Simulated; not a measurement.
Crystal: FePtO2.

```xyz
4
Lattice="2.5953 -1.4960 0.0000 2.5953 1.4960 0.0000 -1.7388 0.0000 6.1716" Properties=species:S:1:pos:R:3 pbc="T T T"
Pt    0.0000    0.0000    0.0000
Fe    1.7259    0.0000    3.0858
O     3.4486    0.0000    4.1411
O     0.0031    0.0000    2.0305
```

The cell comes from a database or a generator and needn't be the stable form of this composition.

Base run:

```yaml
Program: an electronic-structure code
Functional: PBEsol
Potentials_or_basis: all-electron LAPW, scalar-relativistic
Cutoff: 429 eV
Density_cutoff: 1718 eV
Basis_error_allowed: 0.001 eV/atom
k_mesh: 10 × 10 × 5
Occupations: fermi-dirac, width 0.05 eV
Spin: collinear spin, ferromagnetic start
Starting_moments: "[0.0, 3.0, 0.0, 0.0] μB"
```

Its results: pressure -15.4 GPa; net moment 3.54 μB per cell; site moments Pt -0.08; Fe +3.28; O +0.12 μB; largest force 0.503 eV/Å.

The run is repeated on the same cell with these changes: functional from PBEsol to LDA; basis error allowed from 0.001 eV/atom to 0.002 eV/atom. What comes out?

Pressure -24.6 GPa; net moment 2.92 μB per cell; site moments Pt -0.07; Fe +2.79; O +0.06 μB; largest force 0.098 eV/Å.

Caveats: a cell with one magnetic atom can't hold antiferromagnetic order, which such compounds often take; so large a pressure means that the cell lies far from this level's equilibrium, or that cutoff or potentials fall short (some runs).

Not every run made on this cell is shown here.

Wall time of the runs with 4 atoms in the input: PBEsol single point, 2.3 min; LDA band structure, 3.5 min. They ran on 4 threads of Arm Neoverse V2. Launch command: `dft run input.yaml --threads 4 --pin off --max-ram 12288MiB --backend cpu --events-out ev --progress --plain --runs-dir out`. Each time covers all that its run computed. The hosts were shared with other jobs. The program was a development build.
